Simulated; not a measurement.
## Strain response of YPt3

Method: DFT PBEsol, scalar-relativistic, plane waves, PAW. Run with 420 eV cutoff, 14×14×14 k-mesh, Gaussian smearing of 0.10 eV, no spin polarisation.

Starting point, cell and atoms relaxed:

```xyz
4
Lattice="4.0619 0.0000 0.0000 0.0000 4.0619 0.0000 0.0000 0.0000 4.0619" Properties=species:S:1:pos:R:3 pbc="T T T"
Y     0.0000    0.0000    0.0000
Pt    0.0000    2.0309    2.0309
Pt    2.0309    0.0000    2.0309
Pt    2.0309    2.0309    0.0000
```

Deformation: all cell vectors scaled alike, the atoms relaxed, all within the symmetry that the strain leaves. Energies are extrapolated to zero smearing.

Spin–orbit coupling is left out, which can shift energies with elements as heavy as these.

| strain (%) | ΔE (meV/atom) | a (Å) | b (Å) | c (Å) |
| --- | --- | --- | --- | --- |
| -4.5 | 225.7 | 3.879 | 3.879 | 3.879 |
| -3.0 | 94.3 | 3.940 | 3.940 | 3.940 |
| -1.5 | 22.3 | 4.001 | 4.001 | 4.001 |
| +0.0 | 0.0 | 4.062 | 4.062 | 4.062 |
| +1.5 | 19.2 | 4.123 | 4.123 | 4.123 |
| +3.0 | 72.9 | 4.184 | 4.184 | 4.184 |
| +4.5 | 155.3 | 4.245 | 4.245 | 4.245 |

Q: What stiffness (1/V) d²E/dε² at zero strain does a cubic fit over all points give?

A: A cubic fit gives (1/V) d²E/dε² = 1802 GPa at zero strain (nine times the bulk modulus at fixed shape).

Cost: 7 of the runs behind this (PBEsol single point; inputs of 4 atoms) took 3.4 to 12 s of wall time each (median 3.9 s), on one thread of AMD EPYC 9R45 (Zen 5) or Arm Neoverse V2. Launch command: `dft run input.yaml --threads 1 --pin off --max-ram 2560MiB --backend cpu --events-out ev --progress --plain --runs-dir out`. The hosts were shared, so the times are rough. The program was a development build.
